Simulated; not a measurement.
Ac:

```xyz
1
Lattice="0.0000 2.6555 2.6555 2.6555 0.0000 2.6555 2.6555 2.6555 0.0000" Properties=species:S:1:pos:R:3 pbc="T T T"
Ac    0.0000    0.0000    0.0000
```

Base run:

| Item | Value |
| --- | --- |
| Program | unnamed code |
| Functional | LDA |
| Potentials or basis | all-electron LAPW, scalar-relativistic |
| Cutoff | 115 eV (chosen from the basis error) |
| Basis error allowed | 0.001 eV/atom |
| k mesh | 9 × 9 × 9 |
| Occupations | fermi-dirac, width 0.05 eV |
| Spin | no spin polarisation |

Its results: pressure 2.7 GPa.

The run is repeated on the same cell with these changes: functional from LDA to PBEsol. What comes out?

Pressure 3.8 GPa.

PBEsol binds less tightly than LDA, so the same cell stands under more pressure.

Wall time of the runs: LDA band structure, 2.3 s; PBEsol band structure, 3 s. They ran on 2 threads of Arm Neoverse V1. Each time covers all that its run computed. The hosts were shared, so the times are rough. The program was a development build.
